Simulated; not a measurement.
# TaB2Mo: why energy differences converge before total energies

These are results of DFT PBEsol, scalar-relativistic, plane waves, PAW, not measurements.

```
CELL_PARAMETERS angstrom
3.12205 0.00000 0.00000
0.00000 1.61160 4.28445
0.00000 -1.61160 4.28445
ATOMIC_POSITIONS crystal
Ta 0.00000 0.14600 0.14600
B 0.50000 0.55863 0.55863
B 0.00000 0.43972 0.43972
Mo 0.50000 0.85565 0.85565
```

The Γ-centred k-mesh is 14×14×14, the occupation rule is Gaussian smearing, 0.1 eV and the spin treatment is unpolarised.

A second cell has all atoms moved and the lattice slightly strained:

```yaml
crystal:
  lattice:
    - [3.10681, -0.00773, -0.01656]
    - [-0.02671, 1.55848, 4.22445]
    - [-0.01873, -1.63568, 4.25349]
  atoms:
    - { symbol: Ta, position: [0.01451, 0.11586, 0.17866] }
    - { symbol: B, position: [0.51066, 0.54236, 0.54890] }
    - { symbol: B, position: [0.98893, 0.44734, 0.44197] }
    - { symbol: Mo, position: [0.52091, 0.86302, 0.84852] }
```

It ran on a 10×10×10 mesh, another than the first cell's, which shifts the difference by nearly the same amount at every cutoff. Both were run at several values of the cutoff; energies per atom at zero smearing, errors against the largest value (420 eV), which isn't proved converged itself.

| cutoff | error, first cell (meV) | error, second cell (meV) |
| --- | --- | --- |
| 250 eV | 259.09 | 258.19 |
| 300 eV | 41.37 | 42.81 |
| 350 eV | 7.50 | 7.93 |

At the largest value the second cell lies 70.63 meV/atom above the first. What is the error of that difference at each value, and where does each quantity come within 1 meV/atom?

The error of the difference is the second cell's error less the first's:
| cutoff | difference (meV) | its error (meV) |
| --- | --- | --- |
| 250 eV | 69.73 | -0.90 |
| 300 eV | 72.07 | 1.44 |
| 350 eV | 71.06 | 0.43 |

No value below the largest brings the first cell's total energy within 1 meV/atom, while the difference is there from 350 eV on. Most of the error cancels, by a factor of about 29 in the median. A missing short wave mostly misdescribes the region near each nucleus, which both cells share; what doesn't cancel comes largely from the change of volume and bonding.

1 further run of this set isn't shown.

Cost: 8 timed runs behind this (PBEsol single point; inputs of 4 atoms) took 3 to 6.1 s of wall time each (median 3.6 s), on 2 threads (processor not recorded). The program was a development build.
